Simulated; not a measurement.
Input and command of a calculation (plane waves; scalar-relativistic PAW potentials unless the input names others):

```yaml
crystal:
  lattice:
    - [0.0, 2.282274, 2.149326]
    - [2.282274, 0.0, 2.149326]
    - [2.282274, 2.282274, 0.0]
  atoms:
    - { symbol: Ti, position: [0.0, 0.0, 0.0] }
    - { symbol: H, position: [0.25, 0.25, 0.25] }
    - { symbol: H, position: [0.75, 0.75, 0.75] }
basis:
  ecutwfc: 500
kpoints:
  mp_grid: { grid: [18, 18, 18] }
hamiltonian:
  xc: r2scan
scf:
  occupations: { method: gaussian, width: 0.15 }
  max_iter: 80
output:
  forces: true
  eigenvalues: true
  stress: true
total_charge: 4
```

```bash
dft run input.yaml --threads 1 --pin off --max-ram 1228MiB --backend cpu --events-out ev --progress --plain --runs-dir out
```

Abridged log:
```
Pseudopotentials: kind: paw
Pseudopotential: Ti, paw, valence charge 12, recommended cutoff 500 eV (meta_gga)
Pseudopotential: H, paw, valence charge 1, recommended cutoff 500 eV (meta_gga)
Functional definition: r2SCAN
Crystal: 3 atoms, lattice volume = 22.391 Å³
Basis set: ecut = 500 eV, 567 PW (Γ), exchange–correlation on 96×96×96 points (64 copies of the dense FFT grid, shifted against one another)
Bands: 9, of which v1, the nominal top of the filled ones, is band 5 counted from 1 (4 counted from 0)
Symmetry: 16 space group operations
Space group: I4/mmm (ITA 139), of the structure as read, at distance tolerance 2.8e-5 Å
k-points: 480 of 5832
Initial density: superposition of atomic densities (neutral atoms scaled as one to the charged cell's electrons: chi_scale 0, normalization atom), corrected by the library's trained network
Initial wavefunctions: pseudopotential atomic-orbital guess
Functional: x = r2scan, c = r2scan; τ floored in thin density (d = 2e-4 eV/Å³)
SCF iter   1: F=—  HF=-2603.157174 eV  |F-HF|=—  |Δ(HF+E_count)|=         —  Δρ=6.37e-1  dr2=8.46e1  dr2_τ=9.07e-1  ethr=1.77e-3  ⟨swp⟩=5.0  Hψ=64684  notcnv=0
automatic band count: the SCF goes on with 13 bands, as 9 were too few: the levels above may hold too much charge
SCF iter   2: F=—  HF=-2571.316283 eV  |F-HF|=—  |Δ(HF+E_count)|=    3.18e1  Δρ=6.21e-2  dr2=4.68e-1  dr2_τ=1.32e0  ethr=1.77e-3  ⟨swp⟩=4.2  Hψ=24591  notcnv=0
SCF iter   3: F=—  HF=-2572.703420 eV  |F-HF|=—  |Δ(HF+E_count)|=    1.39e0  Δρ=1.82e-2  dr2=3.98e-2  dr2_τ=4.38e-3  ethr=1.77e-3  ⟨swp⟩=3.1  Hψ=15498  notcnv=0  defer=2
SCF iter   4: F=—  HF=-2573.217208 eV  |F-HF|=—  |Δ(HF+E_count)|=   5.14e-1  Δρ=5.40e-3  dr2=3.09e-3  dr2_τ=6.25e-4  ethr=3.98e-4  ⟨swp⟩=2.0  Hψ=12536  notcnv=0  defer=20
SCF iter   5: F=—  HF=-2573.216753 eV  |F-HF|=—  |Δ(HF+E_count)|=   4.55e-4  Δρ=9.86e-4  dr2=1.97e-4  dr2_τ=1.55e-5  ethr=3.09e-5  ⟨swp⟩=2.0  Hψ=12173  notcnv=0  defer=20
SCF iter   6: F=—  HF=-2573.216713 eV  |F-HF|=—  |Δ(HF+E_count)|=   4.00e-5  Δρ=2.61e-4  dr2=1.30e-5  dr2_τ=3.01e-7  ethr=1.97e-6  ⟨swp⟩=2.0  Hψ=8057  notcnv=0  defer=20
SCF iter   7: F=—  HF=-2573.216708 eV  |F-HF|=—  |Δ(HF+E_count)|=   5.10e-6  Δρ=3.52e-5  dr2=1.92e-7  dr2_τ=6.57e-9  ethr=1.30e-7  ⟨swp⟩=2.7  Hψ=8814  notcnv=0  defer=20
SCF iter   8: F=-2573.216708 eV  HF=-2573.216708 eV  |F-HF|=1.76e-10  |Δ(HF+E_count)|=   4.83e-8  Δρ=1.41e-6  dr2=2.69e-10  dr2_τ=5.53e-11  ethr=1.00e-9  ⟨swp⟩=5.5  Hψ=30671  notcnv=0
SCF 1 converged in 8 iterations: F = -2573.216708 eV  dr2 = 2.69e-10
SCF converged after 8 iterations
Free energy (F): -2573.216708 eV
Harris-Foulkes:  -2573.216708 eV  (|F-HF|=1.76e-10)
Internal energy: -2573.206333 eV  (E = F + TS)
E sigma→0 (E₀):  -2573.211520 eV
Entropy (-TS):   -0.010375 eV (-3.458 meV/atom)
Fermi energy:    6.644788 eV
--- Forces (eV/Å), atoms counted from 1 ---
  atom   1  Ti     0.00000000     0.00000000     0.00000000
  atom   2  H      0.00000000     0.00000000     0.00000000
  atom   3  H      0.00000000     0.00000000     0.00000000
--- Stress (GPa, compression-positive) ---
      215.997195       0.000000       0.000000
        0.000000     215.997195       0.000000
        0.000000       0.000000     191.514164
  P = ⅓ Tr σ = 207.8362 GPa (2078.362 kbar)
```

Question: What is wrong with this input?

Answer: The fault is a net charge on a solid that should be neutral, 4 electrons a cell too few, offset by a uniform background, so that energy and pressure hang on that convention (total_charge: not typed → 4, the first being the value of the sound run). Setting it back cures it. The run converged all the same, with a total energy on another zero, pressure 207.84 GPa (with the neutralising background of the charged cell), largest force 0.000 eV/Å, no gap on the mesh, so convergence alone doesn't show that an input is right. A reference run from the same start on usual settings converged with pressure -6.57 GPa, largest force 0.000 eV/Å, no gap on the mesh.

Time and hardware: 3 timed runs behind this (inputs of 3 atoms) took 7.9 to 23 s of wall time each, on one thread (processor not recorded). The program was a development build.
